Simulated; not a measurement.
## ZrGeTe under changes of volume

One of the cells (21.420 Å³/atom); the others are scaled copies at fixed shape and fractional positions:

```
CELL_PARAMETERS angstrom
3.86600 0.00000 0.00000
0.00000 3.86600 0.00000
0.00000 0.00000 8.59900
ATOMIC_POSITIONS crystal
Te 0.50000 0.00000 0.37200
Te 0.00000 0.50000 0.62800
Zr 0.50000 0.00000 0.75100
Zr 0.00000 0.50000 0.24900
Ge 0.50000 0.50000 0.00000
Ge 0.00000 0.00000 0.00000
```

| Quantity | Value |
| --- | --- |
| Program | unnamed code |
| Functional | PBE |
| Potentials or basis | built-in PAW |
| Cutoff | 420 eV (not typed: the program's choice for these potentials) |
| k mesh | 7 × 7 × 3 |
| Occupations | fermi-dirac, width 0.05 eV |
| Spin | no spin polarisation |

| volume (Å³/atom) | energy over the lowest point (meV/atom) | pressure (GPa) | largest force (eV/Å) |
| --- | --- | --- | --- |
| 20.135 | 55.54 | 10.1 | 0.697 |
| 20.563 | 32.12 | 7.5 | 0.619 |
| 20.992 | ? | ? | ? |
| 21.420 | 4.97 | 2.8 | 0.480 |
| 21.848 | 0.00 | 0.9 | 0.417 |
| 22.277 | 0.04 | -0.9 | 0.357 |
| 22.705 | 4.60 | -2.5 | 0.339 |

Problem. What does the run at 20.992 Å³/atom give?

Solution. Energy over the lowest point 15.48 meV/atom; pressure 5.0 GPa; largest force 0.547 eV/Å.

Worked out: A Birch-Murnaghan fit of order 3 (a polynomial in V^(-2/3)) to the other rows has its minimum at 22.06 Å³/atom with B0 = V·E''(V) = 92 GPa and B' = 4.2 at fixed shape and positions, which overstates the stiffness. It gives 15.46 meV/atom at 20.992 Å³/atom, against the run's 15.48, and -dE/dV = 5.0 GPa, against 5.0.

Energies are extrapolated to zero smearing.

Timing: 7 timed runs behind this (PBE single point; inputs of 6 atoms) took 5.8 to 8.1 s of wall time each (median 7.5 s), on 2 threads of Intel Xeon at 2.7 GHz. Launch command: `dft run input.yaml --threads 2 --pin off --max-ram 5120MiB --backend cpu --events-out ev --progress --plain --runs-dir out`. The hosts were shared with other jobs. The program was a development build.
